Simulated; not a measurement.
Cd2TeSe: strain energy, fitted

Cd2TeSe, P-4m2, a = 4.536 Å, c = 6.394 Å. The structure is a Materials Project entry; whether it is the stable form wasn't checked. The program: PBE, PAW, 420 eV, Γ-centred 8×8×6 mesh on 4 atoms, Gaussian smearing 0.02 eV; no spin polarisation. Series: biaxial strain in the a-b plane, c and atoms relaxed; x is the strain in per cent. y is the free energy over the unstrained cell, V0 = 32.895 Å³/atom.

| x (%) | y (meV/atom) |
| --- | --- |
| -6.0 | ? |
| -4.0 | 14.02 |
| -2.0 | 3.33 |
| 0.0 | 0.00 |
| 2.0 | 3.21 |
| 4.0 | 12.24 |

**Question.** Fit y = c2 x² + c3 x³ to the other rows, turn c2 into a modulus, and predict the missing energy.

**Answer.** Least squares on the rows shown. y = 0.82044 x² − 0.013808 x³. In eV per unit strain² c2 is 8.204; M is the biaxial modulus (E = M V0 ε²): 8.204 × 160.2 / (32.895) = 40 GPa. At x = -6.0 the fit asked for gives 32.52 meV/atom. The run gave 32.95 meV/atom, so the fit is 0.43 meV/atom too low, 1.3 % of the span of the series, against an rms of 0.04 meV/atom on the fitted rows. The row lies outside the fitted range. With a term in x⁴ added, a fit to the same known rows predicts 32.71 meV/atom, which recovers part of the miss; the known rows don't hold the rest.

Cost: 6 runs of about 15 core-minutes in all, on Arm Neoverse V1 (shared hosts).